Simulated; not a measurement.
## ZnO (P6_3/mmc), a vibration from a frozen displacement

All numbers below come from DFT PBE+D3(BJ), scalar-relativistic, plane waves, PAW. The runs took a 420 eV cutoff, a Γ-centred 12×12×6 mesh and Gaussian smearing (0.05 eV). No spin polarisation. Energies are free energies at this smearing, counted from the undisturbed cell; pressure is positive in compression.

The starting cell (relaxed at this level; this form isn't the usual structure):

```xyz
4
Lattice="3.2663 0.0000 0.0000 -1.6331 2.8287 0.0000 0.0000 0.0000 6.1688" Properties=species:S:1:pos:R:3 pbc="T T T"
Zn    0.0000    0.0000    4.6266
Zn    0.0000    0.0000    1.5422
O     0.0000    1.8858    1.5422
O     1.6331    0.9429    4.6266
```

Atom 3 (O) is moved by x along the Cartesian unit vector (0.000, 1.000, 0.000); the cell and all other atoms stay fixed. The cell's volume is 57.00 Å³; the moved atoms weigh 15.999 u together and the others 146.759 u.

| x (Å) | ΔE (meV/cell) | total force on the moved atoms along the move (eV/Å) | pressure (GPa) |
| --- | --- | --- | --- |
| -0.1000 | 75.30 | 1.6443 | 0.6755 |
| -0.0750 | 40.46 | 1.1526 | 0.3637 |
| -0.0500 | 17.19 | 0.7185 | 0.1516 |
| -0.0250 | 4.11 | 0.3360 | 0.0303 |
| 0.0000 | 0.00 | 0.0000 | -0.0084 |
| 0.0250 | 3.76 | -0.2943 | 0.0278 |
| 0.0500 | 14.40 | -0.5511 | 0.1316 |
| 0.0750 | 31.04 | -0.7742 | 0.2962 |
| 0.0875 | 41.35 | -0.8742 | 0.3993 |
| 0.1000 | 52.86 | -0.9670 | 0.5153 |

Task: What frequency belongs to this motion?

Result: The force constant is k = −dF/dx = 12.606 eV/Å², from the parabola through x = -0.0250, 0 and 0.0250. In every cell the moved atoms swing against the rest, so the mass is μ = m₁m₂/(m₁ + m₂) = 14.426 u, and ν̃ = 521.5 cm⁻¹ × √(|k|/μ) = 487 cm⁻¹. The pattern needn't be a normal mode: ν̃² is then a weighted mean of the squared nonzero frequencies at the zone centre of this cell, taken without macroscopic field, so it lies between the lowest and the highest of them.

Task: How far does the harmonic law reach?

Result: At x = -0.100 Å, kx²/2 = 63.03 meV against the computed 75.30 meV (+19.5 %): the well stiffens in this direction at large amplitude.

Cost: 10 runs of about 1.1 core-minutes in all, on AMD EPYC 9R45 (Zen 5) (shared hosts).